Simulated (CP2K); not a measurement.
Runs of CP2K 2026.2 on BaC2. It takes space group I4/mmm (No. 139, tetragonal). Conventional cell: a = 4.407 Å, b = 4.407 Å, c = 7.269 Å, α = 90.00°, β = 90.00°, γ = 90.00°. Ba (site symmetry 4/mmm) has 10 C at 3.00 to 3.18 Å as nearest neighbours. C (site symmetry 4mm) is surrounded by 1 C at 1.26 Å. The cell comes from a database or a generator and needn't be the stable form of this composition.

| level | potentials or basis | smearing | EPS_DEFAULT | NGRIDS | points a segment of the path (NPOINTS) | bands added on the path | CUTOFF of the grids | gap on the mesh (eV) | pressure (GPa) | largest force (eV/Å) |
| --- | --- | --- | --- | --- | --- | --- | --- | --- | --- | --- |
| LDA | GTH_POTENTIALS Ba GTH-PADE-q10, C GTH-PADE-q4; TZVP-MOLOPT-PBE-GTH basis | fermi-dirac 0.01 eV | 1.0E-10 | 5 | 8 | 6 | 450 Ry | (c) | -3.9 | 0.54 |
| r2SCAN | POTENTIAL_UZH Ba GTH-SCAN-q10, C GTH-SCAN-q4; TZVP-MOLOPT-SCAN-GTH basis | fermi-dirac 0.0259 eV | 1.0E-9 | 5 | 6 | 6 | 675 Ry | (a) | -0.5 | 0.78 |
| PBEsol | POTENTIAL_UZH Ba GTH-PBE-q10, C GTH-PBE-q4; TZVP-MOLOPT-PBE-GTH basis | fermi-dirac 0.05 eV | 1.0E-9 | 4 | 10 | 6 | 450 Ry | (b) | -1.3 | 0.35 |
| TB-mBJ | POTENTIAL_UZH Ba GTH-PBE-q10, C GTH-PBE-q4; TZVP-MOLOPT-PBE-GTH basis | fermi-dirac 0.05 eV | 1.0E-9 | 4 | 6 | 4 | 675 Ry | 2.16 | - | - |

Alike in all rows: task band structure; no spin polarisation; cell as given; k mesh 9 × 9 × 9.

Question: Fill in the values left out.

Answer: (a) 1.98; (b) 1.52; (c) 1.53.

Caveats: spin-orbit coupling is left out, which moves the levels of the heavy elements; the basis of atomic orbitals isn't converged, which shifts pressures, moduli and gaps; the potentials were made for another functional, which shifts forces and pressure (some runs); this is a model potential without an energy functional, so only levels have meaning (some runs).

A k mesh can miss the band edges, and the runs leave out spin-orbit coupling on Ba.

Wall times with 3 atoms in the input: r2SCAN band structure, 61 s; PBEsol band structure, 73 s; LDA band structure, 80 s; TB-mBJ band structure, 3.7 min. They ran on one thread of AMD EPYC 9R45 (Zen 5). Launch command: `OMP_NUM_THREADS=1 cp2k.psmp -i bac2_bands.inp -o bac2_bands.out`. Each time covers all that its run computed. The hosts were shared with other jobs, which can slow a run.
